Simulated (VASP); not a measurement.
# Settings for Al₂O₃: relaxation of the atoms

Al₂O₃, P1 (no. 1), 10 atoms in the cell. PBE, relaxation of the atoms; PAW potentials Al, O (PBE set). VASP 6.6.1.

Wanted: energy within 1 meV/atom; two shortest distances of each atom within 0.01 Å.

POSCAR:
```
Al2O3
1.0
    3.0174825400      0.0000000000      0.0000000000
   -1.5087412700      2.6132165400      0.0000000000
    0.0000000000      0.0000000000     15.1492720000
Al O
4 6
Direct
    0.0294330000      0.0176080000      0.3616340000
   -0.0073130000      0.0198280000      0.8621650000
    0.0059820000      0.0112310000      0.1397410000
    0.0177370000     -0.0034220000      0.6405740000
   -0.0084620000     -0.0084940000      0.2468940000
    0.0248830000     -0.0031220000      0.7477610000
    0.6559110000      0.3223390000      0.3994090000
    0.6881000000      0.3634670000      0.9039760000
    0.2566500000      0.6124100000      0.0980260000
    0.3370790000      0.6681560000      0.5998200000
```

The series start from Force threshold EDIFFG (eV/Å): -0.02; Electronic threshold EDIFF (eV): 1e-6; Relaxation method: conjugate gradient, POTIM 0.5; Mixing and least electronic steps: default. Each series keeps the choices made before it, and each single choice may use up half of a tolerance.

## Force threshold EDIFFG (eV/Å)

| Force threshold EDIFFG (eV/Å) | Energy less reference (meV/atom) | Two shortest distances of each atom, largest deviation (Å) |
|---|---|---|
| -0.1 | 0.3 | 0.003 |
| -0.05 | 0.3 | 0.002 |
| -0.03 | 0.1 | 0.001 |
| -0.02 | 0.1 | 0.001 |
| -0.01 | 0.0 | 0.000 |
| -0.005 (reference) | 0.0 | 0.000 |
| -0.002 | no result | no result |

Chosen: -0.1, the loosest value from which every tighter one stays within half of the tolerance (runs without a result left aside).

## Electronic threshold EDIFF (eV)

| Electronic threshold EDIFF (eV) | Energy less reference (meV/atom) | Two shortest distances of each atom, largest deviation (Å) |
|---|---|---|
| 0.001 | 0.0 | 0.002 |
| 0.0001 | 0.0 | 0.001 |
| 1e-5 | 0.0 | 0.000 |
| 1e-6 | 0.0 | 0.000 |
| 1e-7 (reference) | 0.0 | 0.000 |

Chosen: 0.001, the loosest value from which every tighter one stays within half of the tolerance.

## Relaxation method

| Relaxation method | Energy less reference (meV/atom) | Two shortest distances of each atom, largest deviation (Å) |
|---|---|---|
| conjugate gradient, POTIM 0.5 | 0.0 | 0.000 |
| conjugate gradient, POTIM 0.2 | 0.0 | 0.002 |
| conjugate gradient, POTIM 1.0 | 0.0 | 0.002 |
| quasi-Newton, POTIM 0.5 | 0.0 | 0.001 |
| quasi-Newton, POTIM 0.3, 10 steps kept | 0.1 | 0.004 |
| quasi-Newton, POTIM 0.5, at least 5 electronic steps | 0.0 | 0.001 |
| damped dynamics, POTIM 0.2, SMASS 0.4 | -0.3 | 0.002 |
| damped dynamics, POTIM 0.4, SMASS 0.8 | crashed | crashed |
| velocity quench, POTIM 0.1 | no result | no result |

Chosen: quasi-Newton, POTIM 0.3, 10 steps kept; it ran faster than the first row here, though the host's load varied.

## Mixing and least electronic steps

| Mixing and least electronic steps | Energy less reference (meV/atom) | Two shortest distances of each atom, largest deviation (Å) | SCF iterations | Time (s) |
|---|---|---|---|---|
| default | 0.0 | 0.000 | 37 | 28 |
| MAXMIX 40 | 0.0 | 0.001 | 36 | 24 |
| NELMIN 4 | 0.0 | 0.001 | 40 | 21 |
| NELMIN 4, MAXMIX 40 | 0.0 | 0.001 | 39 | 21 |
| ALGO Fast | 0.0 | 0.000 | 38 | 20 |

Chosen: default; no other choice that stays within half of the tolerance saves 30 % of the time.

## All choices together

| Input | Energy less reference (meV/atom) | Two shortest distances of each atom, largest deviation (Å) |
|---|---|---|
| program defaults (naive) | 0.4 | 0.004 |
| chosen settings | 0.5 | 0.006 |
| reference settings throughout | 0.0 | 0.000 |

The tolerance is met.

## The input

INCAR:
```
SYSTEM = Al2O3
PREC = Normal
ENCUT = 500
EDIFF = 0.001
ISMEAR = 0
SIGMA = 0.05
LREAL = .FALSE.
LASPH = .TRUE.
NELM = 100
ALGO = Normal
LWAVE = .FALSE.
LCHARG = .FALSE.
IBRION = 1
NSW = 150
ISIF = 2
EDIFFG = -0.1
POTIM = 0.3
KPAR = 8
NFREE = 10
```

KPOINTS:
```
k-points
0
Gamma
  6 6 1
```

Commands:
```
cat potpaw_PBE.64/Al/POTCAR potpaw_PBE.64/O/POTCAR > POTCAR
mpirun -np 8 vasp_std > vasp.out
```

The naive input happens to agree within the tolerance here, in 35 s.

Limits: the start was distorted on purpose (atoms moved at random), so the space group given is the start's and not the crystal's.

The chosen input took VASP 6.6.1 28 s on 8 cores (Intel Xeon Platinum 8488C (Sapphire Rapids)), a shared host.

## An input that fails: ionic step far too long

It stopped.

Changes against the starting input:
```
- NELM = 100
- IBRION = 2
- NSW = 150
- POTIM = 0.5
+ NELM = 60
+ IBRION = 3
+ NSW = 30
+ POTIM = 5.0
+ SMASS = 0.4
```
